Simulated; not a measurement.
Runs of the program on AlBW. It takes space group Cmcm (No. 63, orthorhombic). Conventional cell: a = 3.206 Å, b = 13.917 Å, c = 3.104 Å, α = 90.00°, β = 90.00°, γ = 90.00°. W (site symmetry m2m) is surrounded by 6 B at 2.36 Å and 4 Al at 2.70 Å. Al (site symmetry m2m) is surrounded by 1 B at 2.30 Å and 4 Al at 2.63 Å. Around B (site symmetry m2m) lie 2 B at 1.83 Å. The cell comes from a database or a generator and needn't be the stable form of this composition.

```tsv
level	cutoff (eV)	gap on the mesh (eV)	pressure (GPa)	relaxed volume (Å³/atom)
revPBE	420	none	0.0	11.85
LDA	420	none	0.0	11.25
BLYP	420	none	0.0	12.05
PBEsol	420	none	0.0	(b)
RPBE	420	none	0.0	11.89
r2SCAN	500	none	0.0	(a)
```

Alike in all rows: task relaxation of cell and atoms; potentials or basis built-in PAW; no spin polarisation; cell relaxed; k mesh 9 × 9 × 9; smearing fermi-dirac 0.05 eV.

**Question.** Estimate the missing entries.

**Answer.** (a) 11.53; (b) 11.48.

Caveats: the plane-wave basis is chosen anew once the cell has moved, so the energies of steps on either side of that aren't comparable; the PAW data sets come from PBE, with cores solved anew for the run's functional, which leaves a small shift of forces and pressure.

A k mesh can miss the band edges, and the runs leave out spin-orbit coupling on W.

A gap of «none» marks a metal or a gap under the smearing width.

Runs at the PBE level aren't shown here.

Wall-clock times with 6 atoms in the input: PBEsol cell relaxation, 39 s; revPBE cell relaxation, 39 s; RPBE cell relaxation, 40 s; LDA cell relaxation, 45 s; BLYP cell relaxation, 60 s; r2SCAN cell relaxation, 70 s. They ran on 2 threads of Arm Neoverse V1. This isn't a like-for-like benchmark. The hosts were shared with other jobs. The program was a development build.
